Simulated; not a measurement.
**ScAl2: how settings move the results**

The task here is to estimate one member of a computed series from the others.

Computed with an electronic-structure code (DFT r2SCAN, scalar-relativistic, plane waves, PAW for the base; runs at other levels say so in their headings and inputs, unless a step's input says otherwise).

### The system as given

The structure is cubic, space group Fd-3m (No. 227). Conventional cell: a = 7.555 Å, b = 7.555 Å, c = 7.555 Å, α = 90.00°, β = 90.00°, γ = 90.00°. Around Sc (site symmetry -43m) lie 12 Al at 3.13 Å and 4 Sc at 3.27 Å. Al (site symmetry -3m) has 6 Al at 2.67 Å as nearest neighbours.

Coordinates:

```cif
data_structure
_symmetry_space_group_name_H-M 'P 1'
_symmetry_Int_Tables_number 1
_cell_length_a 5.3424
_cell_length_b 5.3424
_cell_length_c 5.3424
_cell_angle_alpha 60.000
_cell_angle_beta 60.000
_cell_angle_gamma 60.000
_cell_volume 107.82
loop_
_atom_site_label
_atom_site_type_symbol
_atom_site_fract_x
_atom_site_fract_y
_atom_site_fract_z
_atom_site_occupancy
Sc1 Sc 0.50000 0.50000 0.50000 1
Sc2 Sc 0.75000 0.75000 0.75000 1
Al1 Al 0.12500 0.12500 0.12500 1
Al2 Al 0.62500 0.12500 0.12500 1
Al3 Al 0.12500 0.62500 0.12500 1
Al4 Al 0.12500 0.12500 0.62500 1
```

Source of the structure: the Materials Project (structure only). It is taken as it stands there.

Set-up of the first run:

Input file input.yaml:

```yaml
crystal:
  lattice:
    - [0.0, 3.7776526849, 3.7776526849]
    - [3.7776526849, 0.0, 3.7776526849]
    - [3.7776526849, 3.7776526849, 0.0]
  atoms:
    - { symbol: Sc, position: [0.5, 0.5, 0.5] }
    - { symbol: Sc, position: [0.75, 0.75, 0.75] }
    - { symbol: Al, position: [0.125, 0.125, 0.125] }
    - { symbol: Al, position: [0.625, 0.125, 0.125] }
    - { symbol: Al, position: [0.125, 0.625, 0.125] }
    - { symbol: Al, position: [0.125, 0.125, 0.625] }
basis:
  ecutwfc: 500
kpoints:
  mp_grid: { grid: [4, 4, 4] }
hamiltonian:
  xc: r2scan
scf:
  occupations: { method: gaussian, width: 0.1 }
output:
  forces: true
  stress: true
  eigenvalues: true
```

The run is started by

```console
dft run input.yaml --threads 1 --pin off --max-ram 2560MiB --backend cpu --events-out ev --progress --plain --runs-dir out
```

Steps of the session up to this table: A first look at the start; The base run; Functional: LDA; Functional: PBE; Functional: PBEsol.

One table of the session follows, with a row left open; its other results are not shown here.

| functional | pressure (GPa) |
| --- | --- |
| r2SCAN | 0.0 |
| LDA | -3.7 |
| PBE | 1.1 |
| PBEsol | ? |

Estimate the missing values for PBEsol.

The run gave: pressure (GPa): -1.0. In the column «pressure (GPa)» it lies between LDA (-3.7) and r2SCAN (0.0).

Wall times with 6 atoms in the input, where recorded: PBE single point, 6.7 s; LDA single point, 6.8 s; PBEsol single point, 9.8 s; r2SCAN single point (4 runs), 8.1 to 86 s each. They ran on one thread of Intel Xeon at 2.5 GHz (Skylake/Cascade Lake). This isn't a like-for-like benchmark. The hosts were shared with other jobs. The program was a development build.
